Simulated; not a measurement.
The cell is COD entry 7209332, as deposited and not checked against the literature; nothing was relaxed.

An input for CrAgO₂: DFT, PBE, PAW with the program's default frozen-core files, scalar-relativistic.

```yaml
crystal:
  lattice:
    - [1.4925009028, 0.861695798, 6.17]
    - [-1.4925009028, 0.861695798, 6.17]
    - [0.0, -1.723391596, 6.17]
  atoms:
    - { symbol: Cr, position: [0.5, 0.5, 0.5], spin: 3.0 }
    - { symbol: Ag, position: [0.0, 0.0, 0.0] }
    - { symbol: O, position: [0.1119, 0.1119, 0.1119] }
    - { symbol: O, position: [0.8881, 0.8881, 0.8881] }
magnetization:
  spin_polarized: true
kpoints:
  mp_grid: { grid: [13, 13, 13] }
  band_path:
    path:
      - [0.0, 0.0, 0.0]
      - [0.5, 0.5, 0.5]
      - [0.8203302495, 0.1796697505, 0.5]
      - [0.5, -0.1796697505, 0.1796697505]
      - [0.5, 0.0, 0.0]
      - [0.0, 0.0, 0.0]
      - [0.3398348753, -0.3398348753, 0.0]
      - [0.6601651247, 0.0, 0.3398348753]
      - [0.5, 0.0, 0.5]
    npoints: 8
scf:
  occupations: { method: fermi_dirac, width: 0.03 }
hamiltonian:
  xc: pbe
  pseudopotentials: { kind: paw }
output:
  forces: true
  stress: true
  eigenvalues: true
  efg: { contact_densities: true }
  populations: true
  bader: true
  dos: { projected: true, de: 0.2, e_range: [-14, 8] }
```

Set-up and iterations as logged by the program (the results part is left out, to be predicted):

```
basis.fft_grid_basis auto: the FFT boxes are laid along the combinations [[1, 0, -1], [0, 1, -1], [0, 0, 1]] of the cell's own vectors, 2.985, 2.985 and 6.406 Å long. The dense box has 20×20×45 points. Along the cell's own vectors, as sized, it would have 45×45×45, 5.06 times as many. Of the 12 symmetry operations that the crystal satisfies within crystal.symmetry.tolerance (time reversal apart; of a slab, those that keep its plane) the dense box along the cell's own vectors carries 12, and the one as laid loses 8 of those. basis.fft_grid_basis: typed keeps the cell's own vectors: state it where this run's energies or levels are differenced outside the engine with another run's, or held beside a run that keeps those vectors.
Engine: dft
Pseudopotentials: kind: paw
Pseudopotential: Cr, paw, valence charge 14, recommended cutoff 420 eV (normal)
Pseudopotential: Ag, paw, valence charge 19, recommended cutoff 420 eV (normal)
Pseudopotential: O, paw, valence charge 6, recommended cutoff 420 eV (normal)
Functional definition: PBE
  parameter kappa = 0.804
  parameter beta = 0.06672455060314922
  exchange = pbe_x(kappa = kappa, mu = beta*pi^2/3)
  correlation = pbe_c(beta = beta)
Crystal: 4 atoms, lattice volume = 47.611 Å³
Basis set: ecut = 420 eV, 915 PW (Γ), FFT grids on a1−a3, a2−a3, a3, exchange–correlation on 40×40×90 points (8 copies of the dense FFT grid, shifted against one another)
Bands: 29, of which v1, the nominal top of the filled ones, is band 23 counted from 1 (22 counted from 0)
Symmetry: 12 space group operations
Space group: R-3m (ITA 166), of the structure as read, at distance tolerance 3.6e-5 Å
Magnetic group: BNS 166.97 (UNI 1327), of the structure as read, at distance tolerance 3.6e-5 Å
k-points: 231 of 2197
Non-local potential: Cr, projectors of the file, l = 0: 3, l = 1: 2, l = 2: 3, l = 3: 1
Non-local potential: Ag, projectors of the file, l = 0: 3, l = 1: 2, l = 2: 2, l = 3: 1
Non-local potential: O, projectors of the file, l = 0: 2, l = 1: 2, l = 2: 1
PAW form: soft (Blöchl's): semilocal exchange-correlation on the pseudo side does not see the compensation charge
PAW one-centre angular grid: Cr, 590 points (default); XC on 64 Gauss nodes
PAW one-centre angular grid: Ag, 590 points (default); XC on 64 Gauss nodes
PAW one-centre angular grid: O, 110 points (default); XC on 64 Gauss nodes
Initial density: superposition of atomic densities (chi_scale 0.1, normalization cell, long waves kept (reshape's long-wave potential 0.55 eV rms))
Starting moments: Σ|m| = 3 μB on 1 of 4 sites
Initial wavefunctions: pseudopotential atomic-orbital guess
Functional: x = pbe(κ = 0.804, μ = 0.2195149727645171), c = pbe(β = 0.06672455060314922)
SCF iter   1: F=—  HF=-12103.865257 eV  |F-HF|=—  |Δ(HF+E_count)|=         —  Δρ=4.11e-2 (↑4.11e-2 ↓3.83e-2)  dr2=2.45e0  dr2_m=2.37e-1  β_m=0.30  ethr=3.10e-3  ⟨swp⟩=5.0  Hψ=46517  notcnv=0
Mixer restart at iter 1: flushing history
SCF iter   2: F=—  HF=-12103.688885 eV  |F-HF|=—  |Δ(HF+E_count)|=   1.76e-1  Δρ=2.99e-2 (↑2.99e-2 ↓2.82e-2)  dr2=1.18e0  dr2_m=1.76e-1  β_m=0.63  ethr=3.10e-3  ⟨swp⟩=2.0  Hψ=19558  notcnv=0  defer=464
SCF iter   3: F=—  HF=-12103.509642 eV  |F-HF|=—  |Δ(HF+E_count)|=   1.79e-1  Δρ=7.71e-3 (↑6.76e-3 ↓7.71e-3)  dr2=6.14e-2  dr2_m=3.54e-3  β_m=0.62  ethr=2.61e-3  ⟨swp⟩=2.4  Hψ=20706  notcnv=0  defer=469
SCF iter   4: F=—  HF=-12103.515451 eV  |F-HF|=—  |Δ(HF+E_count)|=   5.81e-3  Δρ=4.72e-3 (↑4.72e-3 ↓3.00e-3)  dr2=2.50e-2  dr2_m=5.95e-4  β_m=0.51  ethr=1.37e-4  ⟨swp⟩=2.2  Hψ=27020  notcnv=0  defer=562
SCF iter   5: F=—  HF=-12103.508545 eV  |F-HF|=—  |Δ(HF+E_count)|=   6.91e-3  Δρ=1.81e-3 (↑1.64e-3 ↓1.81e-3)  dr2=3.77e-3  dr2_m=1.63e-4  β_m=0.54  ethr=5.56e-5  ⟨swp⟩=2.4  Hψ=22684  notcnv=0  defer=562
SCF iter   6: F=—  HF=-12103.511502 eV  |F-HF|=—  |Δ(HF+E_count)|=   2.96e-3  Δρ=1.05e-3 (↑1.05e-3 ↓5.00e-4)  dr2=1.53e-3  dr2_m=8.04e-5  β_m=0.48  ethr=8.38e-6  ⟨swp⟩=2.0  Hψ=23357  notcnv=0  defer=562
SCF iter   7: F=—  HF=-12103.511718 eV  |F-HF|=—  |Δ(HF+E_count)|=   2.16e-4  Δρ=4.35e-4 (↑4.35e-4 ↓2.09e-4)  dr2=4.61e-5  dr2_m=3.49e-5  β_m=0.68  ethr=3.41e-6  ⟨swp⟩=2.1  Hψ=19459  notcnv=0  defer=562
SCF iter   8: F=—  HF=-12103.512052 eV  |F-HF|=—  |Δ(HF+E_count)|=   3.34e-4  Δρ=1.59e-4 (↑1.21e-4 ↓1.59e-4)  dr2=2.41e-5  dr2_m=6.16e-6  β_m=0.63  ethr=1.02e-7  ⟨swp⟩=2.0  Hψ=23656  notcnv=0  defer=562
SCF iter   9: F=—  HF=-12103.512047 eV  |F-HF|=—  |Δ(HF+E_count)|=   5.13e-6  Δρ=9.80e-5 (↑5.91e-5 ↓9.80e-5)  dr2=3.08e-6  dr2_m=2.04e-6  β_m=0.65  ethr=5.36e-8  ⟨swp⟩=2.0  Hψ=16856  notcnv=0  defer=562
SCF iter  10: F=—  HF=-12103.512047 eV  |F-HF|=—  |Δ(HF+E_count)|=   1.67e-7  Δρ=4.40e-5 (↑4.40e-5 ↓1.26e-5)  dr2=1.35e-6  dr2_m=2.49e-7  β_m=0.68  ethr=6.84e-9  ⟨swp⟩=2.0  Hψ=22369  notcnv=0  defer=562
SCF iter  11: F=—  HF=-12103.512047 eV  |F-HF|=—  |Δ(HF+E_count)|=   1.77e-9  Δρ=1.26e-5 (↑1.26e-5 ↓4.92e-6)  dr2=8.78e-8  dr2_m=2.30e-8  β_m=0.75  ethr=2.99e-9  ⟨swp⟩=2.1  Hψ=16394  notcnv=0  defer=562
SCF iter  12: F=-12103.512047 eV  HF=-12103.512047 eV  |F-HF|=5.74e-9  |Δ(HF+E_count)|=   1.81e-9  Δρ=2.49e-6 (↑2.49e-6 ↓1.78e-6)  dr2=6.20e-9  dr2_m=4.34e-10  ethr=1.95e-10  ⟨swp⟩=6.8  Hψ=53092  notcnv=0
```

Semilocal functionals without U often leave such compounds metallic or with too small a gap, and the real magnetic order may differ.

What pressure will this run report?

4.23 GPa (positive in compression).

What moment will the cell end with?

3.00 μB.

How large will the largest force be?

0.596 eV/Å.

Is there a band gap?

0.62 eV, indirect from the line S2 (0.66, 0, 0.34)–F (0.5, 0, 0.5) to Γ.

The run behind this (4 atoms in its input) took 86 s (wall time) on one thread (processor not recorded). The program was a development build.
